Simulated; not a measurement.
Input and command of a calculation (plane waves; scalar-relativistic PAW potentials unless the input names others):

```yaml
crystal:
  lattice:
    - [0.0, 0.0, 6.8276761428]
    - [7.406249828, 0.0, 0.0]
    - [-3.703124914, 6.4140004978, 0.0]
  atoms:
    - { symbol: Cr, position: [0.0, 0.0, 0.0], spin: 3.0 }
    - { symbol: Sn, position: [0.0, 0.0, 0.5] }
    - { symbol: Sn, position: [0.0, 0.5, 0.0] }
    - { symbol: Sn, position: [0.0, 0.5, 0.5] }
    - { symbol: S, position: [0.1994801929, 0.1561505016, 0.3123010032] }
    - { symbol: S, position: [0.1994801929, 0.1561505016, 0.8438494984] }
    - { symbol: S, position: [0.2169188856, 0.6666666667, 0.3333333333] }
    - { symbol: S, position: [0.1994801929, 0.6876989968, 0.8438494984] }
    - { symbol: S, position: [0.8005198071, 0.3123010032, 0.1561505016] }
    - { symbol: S, position: [0.7830811144, 0.3333333333, 0.6666666667] }
    - { symbol: S, position: [0.8005198071, 0.8438494984, 0.1561505016] }
    - { symbol: S, position: [0.8005198071, 0.8438494984, 0.6876989968] }
  host:
    lattice:
      - [3.703124914, 0.0, 0.0]
      - [-1.851562457, 3.2070002489, 0.0]
      - [0.0, 0.0, 6.8276761428]
    atoms:
      - { symbol: Sn, position: [0.0, 0.0, 0.0] }
      - { symbol: S, position: [0.3333333333, 0.6666666667, 0.2164499887] }
      - { symbol: S, position: [0.6666666667, 0.3333333333, 0.7835500113] }
basis:
  ecutwfc: 420
  xc_grid: 2
kpoints:
  mp_grid: { grid: [2, 2, 2], shift: [0.0, 0.0, 0.0] }
hamiltonian:
  x: pbe
scf:
  occupations: { method: gaussian, width: 0.01 }
  max_iter: 50
output:
  forces: true
  eigenvalues: true
magnetization:
  spin_polarized: true
```

```bash
dft run input.yaml --threads 4 --pin off --max-ram 10240MiB --backend cpu --events-out ev --progress --plain --runs-dir out
```

Problem. What is wrong with this input?

Solution. The program refuses it, because of a misspelt key (the key hamiltonian.xc typed as x). With the key spelt rightly it is accepted.

Abridged log:
```
Error: YAML parse error: error: line 34 column 3: unknown field `x`, expected one of xc, dispersion, noncollinear_xc, pseudopotentials, hubbard, deformation_potential_offset, integrals
  --> <input>:34:3
   |
32 |   mp_grid: { grid: [2, 2, 2], shift: [0.0, 0.0, 0.0] }
33 | hamiltonian:
34 |   x: pbe
   |   ^ unknown field `x`, expected one of xc, dispersion, noncollinear_xc, pseudopotentials, hubbard, deformation_potential_offset, integrals
35 | scf:
36 |   occupations: { method: gaussian, width: 0.01 }
   |
```